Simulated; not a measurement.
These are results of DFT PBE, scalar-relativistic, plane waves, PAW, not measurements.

Cutoff 420 eV; k points 14×14×8 on the computed 2-atom cell (Γ-centred); Gaussian smearing, width 0.10 eV; no spin polarisation.

Structure with the computed forces (eV/Å) in the last three columns:

```xyz
2
Lattice="3.0395 0.0000 0.0000 -1.5198 2.5466 -0.0432 0.0000 -0.0906 5.3870" Properties=species:S:1:pos:R:3:forces:R:3 pbc="T T T" pressure_GPa=-4.08
Mg    0.0000    0.0280    0.0975    0.0000   -0.0110   -0.5730
Ti    1.5198    0.7756    2.5816    0.0000    0.0110    0.5730
```

Stress tensor (GPa, compression positive):

```
-4.79  0.00  0.00
 0.00 -4.09  0.30
 0.00  0.30 -3.36
```

Timing: the PBE single point behind this (2 atoms in its input) took 14 s (wall time) on one thread (processor not recorded). The program was a development build.
